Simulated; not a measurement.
ThRu2:

```
Th Ru
1.0
     0.00000    3.82600    3.82600
     3.82600    0.00000    3.82600
     3.82600    3.82600    0.00000
Th Ru
2 4
Direct
  0.75000 0.75000 0.75000
  0.50000 0.50000 0.50000
  0.12500 0.62500 0.12500
  0.12500 0.12500 0.62500
  0.62500 0.12500 0.12500
  0.12500 0.12500 0.12500
```

* Program: an electronic-structure code
* Task: single point
* Functional: PBE
* Potentials or basis: built-in PAW
* Cutoff: 420 eV (not typed: the program's choice for these potentials)
* k mesh: 6 × 6 × 6
* Occupations: fermi-dirac, width 0.05 eV
* Spin: no spin polarisation

On this cell: pressure 1.1 GPa; largest force zero by symmetry; band gap on the k mesh none (metal or under the smearing width).

The same run follows on a disturbed copy (atoms moved at random, drawn with an rms of 0.05 Å):

```
CELL_PARAMETERS angstrom
0.00000 3.82600 3.82600
3.82600 0.00000 3.82600
3.82600 3.82600 0.00000
ATOMIC_POSITIONS crystal
Th 0.74222 0.75116 0.75260
Th 0.50492 0.49550 0.50311
Ru 0.11183 0.64013 0.11664
Ru 0.12230 0.10985 0.62631
Ru 0.62905 0.12376 0.12057
Ru 0.12934 0.12336 0.13165
```

Problem. What does the disturbed cell give?

Solution. The energy (extrapolated to zero smearing) moves by +11.9 meV/atom; pressure 1.7 GPa; largest force 0.719 eV/Å; band gap on the k mesh none (metal or under the smearing width).

Forces on the atoms (eV/Å):
```
Th  -0.262  0.116 -0.079
Th  -0.135 -0.320 -0.281
Ru  -0.158  0.650 -0.265
Ru   0.182 -0.076  0.588
Ru   0.494 -0.139  0.011
Ru  -0.121 -0.230  0.027
```

Stress tensor (GPa, compression positive):
```
 1.77  0.06  0.12
 0.06  1.79 -0.12
 0.12 -0.12  1.63
```

Caveats: spin-orbit coupling is left out, which moves the levels of the heavy elements.

Of two timed runs behind this (PBE single point; inputs of 6 atoms), the shorter took 4.6 s of wall time and the longer 31 s, on 2 threads of Arm Neoverse V1. Launch command: `dft run input.yaml --threads 2 --pin off --max-ram 5120MiB --backend cpu --events-out ev --progress --plain --runs-dir out`. The hosts were shared, so the times are rough. The program was a development build.
